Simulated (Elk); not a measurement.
SiRh: Fourier components of the all-electron density

```xyz
2
Lattice="2.9830 0.0000 0.0000 0.0000 2.9830 0.0000 0.0000 0.0000 2.9830" Properties=species:S:1:pos:R:3 pbc="T T T"
Si    1.4915    1.4915    1.4915
Rh    0.0000    0.0000    0.0000
```

Atom numbers follow the list: Si1, Rh2.

Structure from Materials Project entry mp-10110 (possibly hypothetical), not relaxed further.

Spin polarisation is left out, and whether a magnetic state lies lower isn't shown here.

Computed with DFT, PBE, all-electron APW+lo, Dirac cores, scalar-relativistic bands in Elk 11.2.3 with local patches.

The runs use a Γ-centred 10×10×10 k mesh, Fermi–Dirac smearing of 0.0272 eV, R·Kmax = 8 on the mean sphere radius, lmax = 10, no spin polarisation; Elk's stock basis has no local orbital for empty d or f shells, so empty levels can lie too high; no run of a second program bears this one out, and levels, gaps and moments can depend on Elk's basis and start.

|F| is in electrons for the cell listed above (2 atoms), for atoms at rest (no thermal factor, no anomalous dispersion); h k l refer to that cell's reciprocal vectors, one member of each set of equal d and |F|.

| h k l | count | d (Å) | sin θ/λ (1/Å) | F modulus (e) |
| --- | --- | --- | --- | --- |
| 1 0 0 | 6 | 2.9830 | 0.168 | 27.53 |
| 0 1 -1 | 12 | 2.1093 | 0.237 | 42.76 |
| 1 1 -1 | 8 | 1.7222 | 0.290 | 22.76 |
| 2 0 0 | 6 | 1.4915 | 0.335 | 36.78 |
| 1 0 2 | 24 | 1.3340 | 0.375 | 19.95 |
| 1 1 2 | 24 | 1.2178 | 0.411 | 33.15 |
| 0 2 -2 | 12 | 1.0547 | 0.474 | 30.48 |
| 1 2 -2 | 24 | 0.9943 | 0.503 | 16.93 |
| 0 3 0 | 6 | 0.9943 | 0.503 | 16.97 |
| 3 0 -1 | 24 | 0.9433 | 0.530 | ? |
| 3 1 1 | 24 | 0.8994 | 0.556 | 16.11 |
| 2 -2 2 | 8 | 0.8611 | 0.581 | 26.71 |
| 2 3 0 | 24 | 0.8273 | 0.604 | 15.47 |
| 1 -2 -3 | 48 | 0.7972 | 0.627 | 25.33 |
| 0 4 0 | 6 | 0.7458 | 0.670 | ? |
| 2 -2 -3 | 24 | 0.7235 | 0.691 | 14.54 |
| 4 0 1 | 24 | 0.7235 | 0.691 | 14.57 |
| 4 1 -1 | 24 | 0.7031 | 0.711 | 23.13 |
| 3 3 0 | 12 | 0.7031 | 0.711 | 23.11 |
| 3 3 1 | 24 | 0.6843 | 0.731 | ? |

Question: Fill in the row 3 0 -1.

Answer: |F| = 28.40 e.

Question: Fill in the row 3 3 1.

Answer: |F| = 14.18 e.

Question: Fill in the row 0 4 0.

Answer: |F| = 24.17 e.

Question: What is F(000)?

Answer: The number of electrons in the cell, 59.

Cost: the Elk run behind this (2 atoms in its input) took 29 s on one thread (processor not recorded).
